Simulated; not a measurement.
**Pressure against volume: Lu**

Space group P6_3/mmc (No. 194). a = 3.518 Å, b = 3.518 Å, c = 5.446 Å, α = 90.00°, β = 90.00°, γ = 120.00°
```
atom  site  symmetry       x       y       z
  Lu    2c      -6m2  0.3333  0.6667  0.2500
```

The runs use the primitive cell with vectors (3.518, 0.000, 0.000), (-1.759, 3.047, 0.000), (0.000, 0.000, 5.446) Å, to which the k mesh refers.

It takes space group P6_3/mmc (No. 194, hexagonal). Conventional cell: a = 3.518 Å, b = 3.518 Å, c = 5.446 Å, α = 90.00°, β = 90.00°, γ = 120.00°. Lu (site symmetry -6m2) is surrounded by 12 Lu at 3.40 to 3.52 Å.

The cell is the one relaxed in the Materials Project (mp-145), not relaxed further here; entries there can be hypothetical.

No spin–orbit coupling, which matters for the heavy atoms here.

All numbers are computed: DFT, r2SCAN, all-electron LAPW, scalar-relativistic; DFT, r2SCAN, PAW with the program's default frozen-core files, scalar-relativistic.

For LAPW: a Γ-centred 12×12×7 k mesh, Fermi–Dirac smearing of 0.03 eV, basis error target 1 meV/atom, no spin polarisation. PAW takes a cutoff of 500 eV at this cell (files made with PBE, cores remade for this functional). The runs share mesh, smearing and spin set-up. Plane-wave (PAW) pressures include the program's estimate of the Pulay term.

The cell above is scaled evenly, with fractional coordinates and shape held.

```json
{"V/V(cell)": "0.9600", "V (Å³/atom)": "28.020", "P, LAPW (GPa)": "1.73", "P, PAW (GPa)": "1.73", "free energy over the lowest listed, PAW (meV/atom)": "4.9"}
{"V/V(cell)": "0.9800", "V (Å³/atom)": "28.603", "P, LAPW (GPa)": "0.65", "P, PAW (GPa)": "0.65", "free energy over the lowest listed, PAW (meV/atom)": "0.6"}
{"V/V(cell)": "1.0000", "V (Å³/atom)": "29.187", "P, LAPW (GPa)": "-0.33", "P, PAW (GPa)": "-0.33", "free energy over the lowest listed, PAW (meV/atom)": "0.0"}
{"V/V(cell)": "1.0200", "V (Å³/atom)": "29.771", "P, LAPW (GPa)": "?", "P, PAW (GPa)": "?", "free energy over the lowest listed, PAW (meV/atom)": "?"}
{"V/V(cell)": "1.0400", "V (Å³/atom)": "30.354", "P, LAPW (GPa)": "-2.04", "P, PAW (GPa)": "-2.05", "free energy over the lowest listed, PAW (meV/atom)": "8.9"}
```

Task: Fill in the row V/V(cell) = 1.0200.

Result: P, LAPW (GPa) = -1.23, P, PAW (GPa) = -1.23, free energy over the lowest listed, PAW (meV/atom) = 2.9.

Task: What do Birch–Murnaghan fits to the pressures give?

Result: LAPW: V0 = 28.98 Å³/atom, B0 = 48 GPa, B0′ = 3.6; PAW: V0 = 28.98 Å³/atom, B0 = 48 GPa, B0′ = 3.6.

PAW's V0 lies 0.00 % from the all-electron value and its B0 0.0 %. With shape and internal coordinates held, B0 is an upper bound to the relaxed modulus.

Cost: 10 timed runs behind this (inputs of 2 atoms) took 28 to 55 s of wall time each (median 32 s), on one thread of Arm Neoverse V1. Launch command: `dft run input.yaml --threads 1 --pin off --max-ram 2048MiB --backend cpu --events-out ev --progress --plain --runs-dir out`. The hosts were shared, and the program was a development build.
